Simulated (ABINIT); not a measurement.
# WC (Fm-3m) in ABINIT: a series of runs

The runs below take WC through single point, band structure, with PBEsol.

All numbers are computed with ABINIT 10.8.3 (patched build); they aren't measurements. Logs are shortened: lines on timing, memory, paths and dates and some standing lists are left out, and cuts for length are marked. The log counts tension as positive stress, the text compression.

### 1 The crystal as given

It takes space group Fm-3m (No. 225, cubic). The conventional cell has a = 4.385 Å, b = 4.385 Å, c = 4.385 Å, α = 90.00°, β = 90.00°, γ = 90.00°. Around W (site symmetry m-3m) lie 6 C at 2.19 Å. C (site symmetry m-3m) is surrounded by 6 W at 2.19 Å.

Measurements of this composition are mostly on another form, of space group No. 187.

### 2 Single point, PBEsol, 10.54 Å³/atom (uniaxial strain of 0 %)

Contents of run.abi:

```
# Pseudopotentials
pp_dirpath "./"
pseudos "W.GGA_PBE-JTH.xml, C.GGA_PBE-JTH.xml"

# Structure
acell 3*1.0
rprim
     0.0000000000     4.1435722378     4.1435722378
     4.1435722378     0.0000000000     4.1435722378
     4.1435722378     4.1435722378     0.0000000000
ntypat 2
znucl 74 6
natom 2
typat 1 2
xred
     0.0000000000     0.0000000000     0.0000000000
     0.5000000000     0.5000000000     0.5000000000

# Plane-wave basis
ecut 19.0
pawecutdg 38.0
pawxcdev 0

# k points
kptopt 1
ngkpt 10 10 10
nshiftk 1
shiftk 0.0 0.0 0.0

# Exchange and correlation
ixc -116133

# Bands and occupations
nband 13
occopt 3
tsmear 0.05 eV

# SCF cycle
nstep 100
tolvrs 1.0e-9

# Output
iomode 3
prtwf 0
prtden 0
prteig 0
prtebands 0
enunit 2
```

Potentials or basis: JTH PAW PBE v2.0.

Run with:

```bash
> abinit run.abi > log 2>&1
```

run.abo:

```text
.Version 10.8.3 of ABINIT
 Symmetries : space group Fm -3 m (#225); Bravais cF (face-center cubic)
================================================================================
 Values of the parameters that define the memory need of the present run
     intxc =       0    ionmov =       0      iscf =      17    lmnmax =      18
     lnmax =       6     mgfft =      24  mpssoang =       3    mqgrid =    3001
     natom =       2  nloc_mem =       2    nspden =       1   nspinor =       1
    nsppol =       1      nsym =      48    n1xccc =       1    ntypat =       2
    occopt =       3   xclevel =       2
       mpw =         571          nfft =       13824          nkpt =          47
 PAW method is used; the additional fine FFT grid is defined by:
   mgfftf=        36    nfftf =     46656
================================================================================
================================================================================

--------------------------------------------------------------------------------
------------- Echo of variables that govern the present computation ------------
--------------------------------------------------------------------------------
 -outvars: echo values of preprocessed input variables --------
            acell      1.0000000000E+00  1.0000000000E+00  1.0000000000E+00 Bohr
              amu      1.83850000E+02  1.20110000E+01
             ecut      1.90000000E+01 Hartree
           enunit           2
              ixc     -116133
         kptrlatt       10    0    0      0   10    0      0    0   10
          kptrlen      5.85989606E+01
            natom           2
            nband          13
            ngfft          24      24      24
          ngfftdg          36      36      36
             nkpt          47
            nstep         100
             nsym          48
           ntypat           2
           occopt           3
        pawecutdg      3.80000000E+01 Hartree
         pawxcdev           0
           prtden           0
        prtebands           0
           prteig           0
            prtwf           0
            rprim      0.0000000000E+00  4.1435722378E+00  4.1435722378E+00
                       4.1435722378E+00  0.0000000000E+00  4.1435722378E+00
                       4.1435722378E+00  4.1435722378E+00  0.0000000000E+00
          spgroup         225
           tolvrs      1.00000000E-09
           tsmear      1.83746611E-03 Hartree
            typat      1  2
           useylm           1
           xangst      0.0000000000E+00  0.0000000000E+00  0.0000000000E+00
                       2.1926839985E+00  2.1926839985E+00  2.1926839985E+00
            xcart      0.0000000000E+00  0.0000000000E+00  0.0000000000E+00
                       4.1435722378E+00  4.1435722378E+00  4.1435722378E+00
             xred      0.0000000000E+00  0.0000000000E+00  0.0000000000E+00
                       5.0000000000E-01  5.0000000000E-01  5.0000000000E-01
            znucl       74.00000    6.00000

================================================================================

 chkinp: Checking input parameters for consistency.

================================================================================
== DATASET  1 ==================================================================

--- !DatasetInfo
iteration_state: {dtset: 1, }
dimensions: {natom: 2, nkpt: 47, mband: 13, nsppol: 1, nspinor: 1, nspden: 1, mpw: 571, }
cutoff_energies: {ecut:  19.0, pawecutdg:  38.0, }
electrons: {nelect:   1.80000000E+01, charge:   0.00000000E+00, occopt:   3.00000000E+00, tsmear:   1.83746611E-03, }
meta: {optdriver: 0, ionmov: 0, optcell: 0, iscf: 17, paral_kgb: 0, }
...

 Real(R)+Recip(G) space primitive vectors, cartesian coordinates (Bohr,Bohr^-1):
 R(1)=  0.0000000  4.1435722  4.1435722  G(1)= -0.1206688  0.1206688  0.1206688
 R(2)=  4.1435722  0.0000000  4.1435722  G(2)=  0.1206688 -0.1206688  0.1206688
 R(3)=  4.1435722  4.1435722  0.0000000  G(3)=  0.1206688  0.1206688 -0.1206688
 Unit cell volume ucvol=  1.4228357E+02 bohr^3
 Angles (23,13,12)=  6.00000000E+01  6.00000000E+01  6.00000000E+01 degrees

 Coarse grid specifications (used for wave-functions):

 getcut: wavevector=  0.0000  0.0000  0.0000  ngfft=  24  24  24
         ecut(hartree)=     19.000   => boxcut(ratio)=   2.08727

 Fine grid specifications (used for densities):

 getcut: wavevector=  0.0000  0.0000  0.0000  ngfft=  36  36  36
         ecut(hartree)=     38.000   => boxcut(ratio)=   2.21389

 getcut : COMMENT -
  Note that boxcut > 2.2 ; recall that boxcut=Gcut(box)/Gcut(sphere) = 2
  is sufficient for exact treatment of convolution.
  Such a large boxcut is a waste : you could raise ecut
  e.g. ecut=   46.562355 Hartrees makes boxcut=2
[... 53 lines left out ...]
  sigma(1 1)=  3.14654810E-04  sigma(3 2)=  0.00000000E+00
  sigma(2 2)=  3.14654810E-04  sigma(3 1)=  0.00000000E+00
  sigma(3 3)=  3.14654810E-04  sigma(2 1)=  0.00000000E+00

--- !ResultsGS
iteration_state: {dtset: 1, }
comment   : Summary of ground state results
lattice_vectors:
- [  0.0000000,   4.1435722,   4.1435722, ]
- [  4.1435722,   0.0000000,   4.1435722, ]
- [  4.1435722,   4.1435722,   0.0000000, ]
lattice_lengths: [   5.85990,    5.85990,    5.85990, ]
lattice_angles: [ 60.000,  60.000,  60.000, ] # degrees, (23, 13, 12)
lattice_volume:   1.4228357E+02
convergence: {deltae:  4.392E-09, res2:  3.645E-10, residm:  2.935E-06, diffor: null, }
etotal    :  -7.48082021E+01
entropy   :   0.00000000E+00
fermie    :   4.12122953E-01
cartesian_stress_tensor: # hartree/bohr^3
- [  3.14654810E-04,   0.00000000E+00,   0.00000000E+00, ]
- [  0.00000000E+00,   3.14654810E-04,   0.00000000E+00, ]
- [  0.00000000E+00,   0.00000000E+00,   3.14654810E-04, ]
pressure_GPa:  -9.2575E+00
xred      :
- [  0.0000E+00,   0.0000E+00,   0.0000E+00,  W]
- [  5.0000E-01,   5.0000E-01,   5.0000E-01,  C]
cartesian_forces: # hartree/bohr
- [ -0.00000000E+00,  -0.00000000E+00,  -0.00000000E+00, ]
- [ -0.00000000E+00,  -0.00000000E+00,  -0.00000000E+00, ]
force_length_stats: {min:   0.00000000E+00, max:   0.00000000E+00, mean:   0.00000000E+00, }
...

 Integrated electronic density in atomic spheres:
 ------------------------------------------------
 Atom  Sphere_radius  Integrated_density
    1        2.41189         11.79621396
    2        1.50737          2.47387423

================================================================================

 ----iterations are completed or convergence reached----

 Mean square residual over all n,k,spin=   87.937E-10; max=  29.350E-07
 reduced coordinates (array xred) for    2 atoms
       0.000000000000      0.000000000000      0.000000000000
       0.500000000000      0.500000000000      0.500000000000
 rms dE/dt=  0.0000E+00; max dE/dt=  0.0000E+00; dE/dt below (all hartree)
    1       0.000000000000      0.000000000000      0.000000000000
    2       0.000000000000      0.000000000000      0.000000000000

 cartesian coordinates (angstrom) at end:
    1      0.00000000000000     0.00000000000000     0.00000000000000
    2      2.19268399848656     2.19268399848656     2.19268399848656

 cartesian forces (hartree/bohr) at end:
    1     -0.00000000000000    -0.00000000000000    -0.00000000000000
    2     -0.00000000000000    -0.00000000000000    -0.00000000000000
 frms,max,avg= 0.0000000E+00 0.0000000E+00   0.000E+00  0.000E+00  0.000E+00 h/b

 cartesian forces (eV/Angstrom) at end:
    1     -0.00000000000000    -0.00000000000000    -0.00000000000000
    2     -0.00000000000000    -0.00000000000000    -0.00000000000000
 frms,max,avg= 0.0000000E+00 0.0000000E+00   0.000E+00  0.000E+00  0.000E+00 e/A
 length scales=  1.000000000000  1.000000000000  1.000000000000 bohr
              =  0.529177210544  0.529177210544  0.529177210544 angstroms
 Fermi (or HOMO) energy (hartree) =   0.41212   Average Vxc (hartree)=  -0.49957
 Eigenvalues (hartree) for nkpt=  47  k points:
 kpt#   1, nband= 13, wtk=  0.00100, kpt=  0.0000  0.0000  0.0000 (reduced coord)
  -2.36085   -1.03721   -1.03721   -1.03721   -0.16991    0.30859    0.30859    0.30859
   0.37310    0.37310    0.37310    0.37449    0.37449
      occupation numbers for kpt#   1
   2.00000    2.00000    2.00000    2.00000    2.00000    2.00000    2.00000    2.00000
   2.00000    2.00000    2.00000    2.00000    2.00000
 prteigrs : prtvol=0 or 1, do not print more k-points.

 Fermi (or HOMO) energy (eV) =  11.21444   Average Vxc (eV)= -13.59412
 Eigenvalues (   eV  ) for nkpt=  47  k points:
 kpt#   1, nband= 13, wtk=  0.00100, kpt=  0.0000  0.0000  0.0000 (reduced coord)
 -64.24187  -28.22380  -28.22380  -28.22380   -4.62353    8.39713    8.39713    8.39713
  10.15259   10.15259   10.15259   10.19052   10.19052
 prteigrs : prtvol=0 or 1, do not print more k-points.

--- !EnergyTerms
iteration_state     : {dtset: 1, }
comment             : Components of total free energy in Hartree
kinetic             :  1.01601252820303E+01
hartree             :  1.05812472607874E+01
xc                  : -9.74533002029110E+00
Ewald energy        : -6.60083123949537E+01
psp_core            :  6.50842939588265E+00
local_psp           : -3.04050512861840E+01
PAW spherical_terms :  4.10093052885211E+00
internal            : -7.48079612338764E+01
'-kT*entropy'       : -2.32682575730703E-04
total_energy        : -7.48081939164521E+01
total_energy_eV     : -2.03563465902483E+03
...

--- !EnergyTermsDC
iteration_state     : {dtset: 1, }
comment             : '"Double-counting" decomposition of free energy'
band_energy         : -9.28558457309314E+00
Ewald energy        : -6.60083123949537E+01
psp_core            :  6.50842939588265E+00
xc_dc               : -1.38117625980138E+01
PAW spherical_terms :  7.78926070409549E+00
internal            : -7.48079694660825E+01
'-kT*entropy'       : -2.32682575730703E-04
total_energy_dc     : -7.48082021486582E+01
total_energy_dc_eV  : -2.03563488303456E+03
...

--- !EnergyTermsWithPAWCore
iteration_state     : {dtset: 1, }
comment             : 'Components of total free energy, including PAW core contributions'
Total energy        : -1.61761899848213E+04
Total energy DC     : -1.61761899930535E+04
Total energy (eV)   : -4.40176553665342E+05
Total energy DC (eV): -4.40176553889352E+05
...

 Cartesian components of stress tensor (hartree/bohr^3)
  sigma(1 1)=  3.14654810E-04  sigma(3 2)=  0.00000000E+00
  sigma(2 2)=  3.14654810E-04  sigma(3 1)=  0.00000000E+00
  sigma(3 3)=  3.14654810E-04  sigma(2 1)=  0.00000000E+00

-Cartesian components of stress tensor (GPa)         [Pressure= -9.2575E+00 GPa]
- sigma(1 1)=  9.25746412E+00  sigma(3 2)=  0.00000000E+00
- sigma(2 2)=  9.25746412E+00  sigma(3 1)=  0.00000000E+00
- sigma(3 3)=  9.25746412E+00  sigma(2 1)=  0.00000000E+00

== END DATASET(S) ==============================================================
================================================================================

 -outvars: echo values of variables after computation  --------
            acell      1.0000000000E+00  1.0000000000E+00  1.0000000000E+00 Bohr
           etotal     -7.4808202149E+01
            fcart     -0.0000000000E+00 -0.0000000000E+00 -0.0000000000E+00
                      -0.0000000000E+00 -0.0000000000E+00 -0.0000000000E+00
            rprim      0.0000000000E+00  4.1435722378E+00  4.1435722378E+00
                       4.1435722378E+00  0.0000000000E+00  4.1435722378E+00
                       4.1435722378E+00  4.1435722378E+00  0.0000000000E+00
           strten      3.1465480989E-04  3.1465480989E-04  3.1465480989E-04
                       0.0000000000E+00  0.0000000000E+00  0.0000000000E+00
           xangst      0.0000000000E+00  0.0000000000E+00  0.0000000000E+00
                       2.1926839985E+00  2.1926839985E+00  2.1926839985E+00
             xred      0.0000000000E+00  0.0000000000E+00  0.0000000000E+00
                       5.0000000000E-01  5.0000000000E-01  5.0000000000E-01
 Calculation completed.
```

It took 17 s on 1 thread of Intel Xeon 6975P-C (Granite Rapids), shared host; peak memory 0.1 GiB.

Results:

| Property | Result |
| --- | --- |
| Free energy | -2035.6349 eV |
| Pressure | -9.3 GPa |
| Band gap on the k mesh | none (metal or under the smearing width) |
| Valence electrons inside the program's atomic spheres | W 11.80; C 2.47 |

Caveat: the PAW data sets were made with another functional, which shifts forces and pressure a little.

### 3 Single point, PBEsol, 10.33 Å³/atom (uniaxial strain of -2 %)

Edit run.abi of step 2 so:

```diff
@@ -7,4 +7,4 @@
 rprim
-     0.0000000000     4.1435722378     4.1435722378
-     4.1435722378     0.0000000000     4.1435722378
+     0.0000000000     4.1435722378     4.0607007931
+     4.1435722378     0.0000000000     4.0607007931
      4.1435722378     4.1435722378     0.0000000000
@@ -17,2 +17,5 @@
      0.5000000000     0.5000000000     0.5000000000
+chkprim 0
+chksymtnons 0
+tolsym 1.0e-6
```

Potentials or basis: JTH PAW PBE v2.0.

Run with:

```bash
> abinit run.abi > log 2>&1
```

It took 36 s on 1 thread of Intel Xeon 6975P-C (Granite Rapids), shared host; peak memory 0.12 GiB.

It converged, with:

```
Free energy                                           : -2035.6370 eV
Pressure                                              : -1.5 GPa
Band gap on the k mesh                                : none (metal or under the smearing width)
Valence electrons inside the program's atomic spheres : W 11.85; C 2.49
```

Caveat: the PAW data sets were made with another functional, which shifts forces and pressure a little.

### 4 Band structure, PBEsol

Contents of run.abi:

```
# Datasets: ground state, then fixed potential
ndtset 2

# Pseudopotentials
pp_dirpath "./"
pseudos "W.GGA_PBE-JTH.xml, C.GGA_PBE-JTH.xml"

# Structure
acell 3*1.0
rprim
     0.0000000000     4.1435722378     4.1435722378
     4.1435722378     0.0000000000     4.1435722378
     4.1435722378     4.1435722378     0.0000000000
ntypat 2
znucl 74 6
natom 2
typat 1 2
xred
     0.0000000000     0.0000000000     0.0000000000
     0.5000000000     0.5000000000     0.5000000000

# Plane-wave basis
ecut 19.0
pawecutdg 38.0
pawxcdev 0

# Exchange and correlation
ixc -116133

# Bands and occupations
occopt 3
tsmear 0.05 eV

# SCF cycle
nstep 100

# Output
iomode 3
prtwf 0
prteig 0
prtebands 0
enunit 1
prtden1 1

# Dataset 1
kptopt1 1
ngkpt1 10 10 10
nshiftk1 1
shiftk1 0.0 0.0 0.0
nband1 13
tolvrs1 1.0e-9

# Dataset 2: bands along G-X-W-K-G-L-U-W-L-K
iscf2 -2
getden2 1
nband2 19
nbdbuf2 4
tolwfr2 1.0e-11
kptopt2 -9
ndivsm2 5
prteig2 1
kptbounds2
     0.0000000000     0.0000000000     0.0000000000
     0.5000000000     0.0000000000     0.5000000000
     0.5000000000     0.2500000000     0.7500000000
     0.3750000000     0.3750000000     0.7500000000
     0.0000000000     0.0000000000     0.0000000000
     0.5000000000     0.5000000000     0.5000000000
     0.6250000000     0.2500000000     0.6250000000
     0.5000000000     0.2500000000     0.7500000000
     0.5000000000     0.5000000000     0.5000000000
     0.3750000000     0.3750000000     0.7500000000
```

Potentials or basis: JTH PAW PBE v2.0.

Run with:

```bash
> abinit run.abi > log 2>&1
```

run.abo:

```text
.Version 10.8.3 of ABINIT
 DATASET    1 : space group Fm -3 m (#225); Bravais cF (face-center cubic)
================================================================================
 Values of the parameters that define the memory need for DATASET  1.
     intxc =       0    ionmov =       0      iscf =      17    lmnmax =      18
     lnmax =       6     mgfft =      24  mpssoang =       3    mqgrid =    3001
     natom =       2  nloc_mem =       2    nspden =       1   nspinor =       1
    nsppol =       1      nsym =      48    n1xccc =       1    ntypat =       2
    occopt =       3   xclevel =       2
       mpw =         571          nfft =       13824          nkpt =          47
 PAW method is used; the additional fine FFT grid is defined by:
   mgfftf=        36    nfftf =     46656
================================================================================
================================================================================

 DATASET    2 : space group Fm -3 m (#225); Bravais cF (face-center cubic)
[... 1417 lines left out ...]
   9.47032   12.59727   13.69390   16.01681   16.02718   20.89435   22.77530   24.69942
  28.71321   30.55090   32.15045

== END DATASET(S) ==============================================================
================================================================================

 -outvars: echo values of variables after computation  --------
            acell      1.0000000000E+00  1.0000000000E+00  1.0000000000E+00 Bohr
           etotal1    -7.4808202149E+01
            fcart1    -0.0000000000E+00 -0.0000000000E+00 -0.0000000000E+00
                      -0.0000000000E+00 -0.0000000000E+00 -0.0000000000E+00
            rprim      0.0000000000E+00  4.1435722378E+00  4.1435722378E+00
                       4.1435722378E+00  0.0000000000E+00  4.1435722378E+00
                       4.1435722378E+00  4.1435722378E+00  0.0000000000E+00
           strten1     3.1465480989E-04  3.1465480989E-04  3.1465480989E-04
                       0.0000000000E+00  0.0000000000E+00  0.0000000000E+00
           xangst      0.0000000000E+00  0.0000000000E+00  0.0000000000E+00
                       2.1926839985E+00  2.1926839985E+00  2.1926839985E+00
             xred      0.0000000000E+00  0.0000000000E+00  0.0000000000E+00
                       5.0000000000E-01  5.0000000000E-01  5.0000000000E-01
 Calculation completed.
```

Wall time 45 s (1 thread of Intel Xeon 6975P-C (Granite Rapids), shared host); peak memory 0.1 GiB.

Results:

| Property | Result |
| --- | --- |
| Free energy | -2035.6349 eV |
| Pressure | -9.3 GPa |
| Band gap on the k mesh | none (metal or under the smearing width) |
| Valence electrons inside the program's atomic spheres | W 11.80; C 2.47 |

Levels at the corners of the path, in eV from the Fermi level:
```
point  band 7  band 8  band 9  band 10  band 11  band 12
    Γ   -2.82   -2.82   -1.06    -1.06    -1.06    -1.02
    X   -5.64   -2.52   -2.52     0.80     2.22     2.22
    W   -6.12   -6.12    0.45     0.45     2.23     3.38
    K   -5.97   -4.90   -1.74     1.38     2.48     4.80
    Γ   -2.82   -2.82   -1.06    -1.06    -1.06    -1.02
    L   -6.63   -6.63    0.99     0.99     2.27     4.89
    U   -5.97   -4.90   -1.74     1.38     2.48     4.80
    W   -6.12   -6.12    0.45     0.45     2.23     3.38
    L   -6.63   -6.63    0.99     0.99     2.27     4.89
    K   -5.97   -4.90   -1.74     1.38     2.48     4.80
```

Caveat: the PAW data sets were made with another functional, which shifts forces and pressure a little; spin-orbit coupling is left out, which moves the levels of the heavy elements.

[end of part 1 of 2]
